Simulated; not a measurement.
## Fermi surface of YAl₃ (Pm-3m)

```
CELL_PARAMETERS angstrom
4.18620 0.00000 0.00000
0.00000 4.18620 0.00000
0.00000 0.00000 4.18620
ATOMIC_POSITIONS crystal
Y 0.00000 0.00000 0.00000
Al 0.00000 0.50000 0.50000
Al 0.50000 0.50000 0.00000
Al 0.50000 0.00000 0.50000
```

Computed, not measured; unless marked otherwise by LDA, all-electron LAPW, with spin-orbit coupling. k mesh 8×8×8, fine mesh 8×8×8, Fermi-Dirac smearing of 0.080 eV, basis error target 1 meV/atom. The cell was relaxed by PAW under this functional. The structure is one entry of a database and needn't be the stable phase.

Levels and slopes are solved on a 8×8×8 mesh, and each state is taken as quadratic over its cell.

(1) What is the density of states at the Fermi level, and which bare Sommerfeld coefficient follows?

(2) What Drude plasma energy and σ/τ do the band velocities give?

(3) Which bands cross the Fermi level, and what do they carry?

(4) Map the plane k₃ = 0 of the mesh: how many bands lie under the Fermi level at each point, counted from the least on the plane?

(5) What does PAW give for the same cell?

(6) And without spin-orbit coupling?

## Answers

(1) N(E_F) = 0.343 states/eV/atom (both spins), so γ = (π²/3) k_B² N(E_F) = 0.808 mJ/(mol-atom K²) without electron-phonon or spin-fluctuation enhancement.

(2) (ħω_p,α)² = (e²/ε₀VN_k) Σ_nkσ (∂E/∂k_α)² δ(E − E_F) gives ħω_p = (5.84, 5.84, 5.84) eV along x, y, z, and σ/τ = ε₀ω_p² = 6.97×10²⁰ Ω⁻¹m⁻¹s⁻¹ along x. Weighted by the density of states, the mean Fermi speed is 0.72×10⁶ m/s; the surface has an area of 11 Å⁻² for each spin direction.

(3) 

```tsv
band	filled part	N (states/eV/cell)	speed (10⁶ m/s)	5th to 95th percentile	area (Å⁻²)	filling
1	0.78	0.514	0.559	0.13 to 1.00	6.4	partly filled
2	0.78	0.514	0.559	0.13 to 1.00	6.4	partly filled
3	0.22	0.172	1.2	0.28 to 1.69	4.58	partly filled
4	0.22	0.172	1.2	0.28 to 1.69	4.58	partly filled
```

(4) k₁ runs to the right and k₂ upwards, each from −½ to ½ with 0 in the middle (the axes needn't be at right angles):
```
22200022
22002002
00022200
00222220
00022200
22002002
22200022
22200022
```

(5) N(E_F) = 0.343 states/eV/atom and ħω_p,x = 5.84 eV.

(6) N(E_F) = 0.301 states/eV/atom and ħω_p,x = 6.06 eV, on a 10×10×10 mesh.

Keep in mind: these sums move with the mesh, by several per cent and more for small sheets; the frozen-core PAW files of the compared runs were fitted under PBE, their cores solved anew for this functional.

Wall times with 4 atoms in the input: LDA band structure, 84 s; LDA band structure with spin-orbit coupling (2 runs), 29 s to 2.8 min each. They ran on 2 threads of Intel Xeon at 2.5 GHz (Skylake/Cascade Lake). Launch command: `dft run input.yaml --threads 2 --pin off --max-ram 6144MiB --backend cpu --events-out ev --progress --plain --runs-dir out`. Each time covers all that its run computed. The hosts were shared, so the times are rough. The program was a development build.
